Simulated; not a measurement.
Crystal: VSe2.

```
CELL_PARAMETERS angstrom
3.35500 0.00000 0.00000
-1.67750 2.90552 0.00000
0.00000 0.00000 6.13400
ATOMIC_POSITIONS crystal
Se 0.66667 0.33333 0.75000
Se 0.33333 0.66667 0.25000
V 0.00000 0.00000 0.00000
```

* Program: an electronic-structure code
* Task: relaxation of cell and atoms
* Functional: LDA
* Potentials or basis: built-in PAW
* Cutoff: 420 eV (not typed: the program's choice for these potentials)
* k mesh: 9 × 9 × 5
* Occupations: fermi-dirac, width 0.05 eV
* Spin: collinear spin, ferromagnetic start
* Starting moments: [0.0, 0.0, 2.0] μB

At the start: volume 19.93 Å³/atom.

Question: How do energy, volume and symmetry change on relaxing?

Answer: It ends after 7 steps and the volume is 18.19 Å³/atom (-8.8 %); space group P-3m1 (No. 164, to 0.05 Å); moment 0.00 μB per cell.

The path:
```
step  energy change (eV)  largest force (eV/Å)  volume (Å³)
   1              0.0000                0.0855        59.79
   2             -0.0445                0.4760        52.78
   3             -0.0832                0.0157        55.53
   4             -0.0854                0.0211        54.87
   5             -0.0856                0.0489        54.54
   6             -0.0858                0.0007        54.56
   7             -0.0847                0.0006        54.56
```

Final structure:
```
Se V
1.0
     3.25162    0.00000    0.00000
    -1.62581    2.81598    0.00000
     0.00000    0.00000    5.95883
Se V
2 1
Cartesian
  1.6258 0.9387 4.4027
  0.0000 1.8773 1.5562
  0.0000 0.0000 0.0000
```

Caveat: the plane-wave basis is chosen anew once the cell has moved, so the energies of steps on either side of that aren't comparable; the PAW data sets come from PBE, with cores solved anew for the run's functional, which leaves a small shift of forces and pressure; the starting moments weren't kept.

Time and hardware: a run of the LDA cell relaxation behind this (3 atoms in its input) needed 44 s (wall time) on 2 threads of Arm Neoverse V2, with a peak memory of 0.38 GiB. The command was `dft run input.yaml --threads 2 --pin off --max-ram 5632MiB --backend cpu --events-out ev --progress --plain --runs-dir out`. The host was shared, and the program was a development build.
